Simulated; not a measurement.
Runs of the program on Pb. Symmetry: P6_3/mmc, No. 194, hexagonal system. The conventional cell has a = 3.480 Å, b = 3.480 Å, c = 5.590 Å, α = 90.00°, β = 90.00°, γ = 120.00°. Around Pb (site symmetry -6m2) lie 12 Pb at 3.44 to 3.48 Å. This isn't the form of Pb at room conditions, which is fcc.

```tsv
task	level	spin	cell	cutoff (eV)	points for each segment of the path	gap on the mesh (eV)	pressure (GPa)	relaxed volume (Å³/atom)
relaxation of cell and atoms	r2SCAN	off	relaxed	500	-	none	0.0	30.90
band structure	r2SCAN	SOC, no magnetisation	as given	500	14	none	3.4	-
band structure	r2SCAN	off	as given	500	14	none	(a)	-
relaxation of cell and atoms	LDA	off	relaxed	420	-	none	0.0	28.86
relaxation of cell and atoms	PBE	off	relaxed	420	-	none	0.0	31.78
relaxation of cell and atoms	PBEsol	off	relaxed	420	-	none	0.0	29.81
relaxation of cell and atoms	BLYP	off	relaxed	420	-	none	0.0	(b)
relaxation of cell and atoms	revPBE	off	relaxed	420	-	none	0.0	32.68
```

Alike in all rows: potentials or basis built-in PAW; k mesh 9 × 9 × 5; smearing fermi-dirac 0.05 eV.

Task: Fill in the values left out.

Result: (a) 2.9; (b) 34.94.

Caveats: the PAW data sets come from PBE, with cores solved anew for the run's functional, which leaves a small shift of forces and pressure (some runs); the plane-wave basis is chosen anew once the cell has moved, so the energies of steps on either side of that aren't comparable (some runs); spin-orbit coupling is left out, which moves the levels of the heavy elements (some runs); the volume moved by over 15 % (some runs).

A k mesh can miss the band edges, and rows without SOC leave out spin-orbit coupling on Pb.

A gap of «none» marks a metal or a gap under the smearing width.

Timing: 8 timed runs behind this (inputs of 2 atoms) took 4.6 to 36 s of wall time each (median 5.8 s), on 2 threads of Arm Neoverse V2. Of these: PBEsol cell relaxation, 4.6 s; PBE cell relaxation, 4.8 s; revPBE cell relaxation, 5.7 s; BLYP cell relaxation, 6 s; r2SCAN cell relaxation, 18 s; r2SCAN band structure with spin-orbit coupling, 36 s. The times give a sense of scale, and aren't a controlled comparison. The hosts were shared with other jobs. The program was a development build.
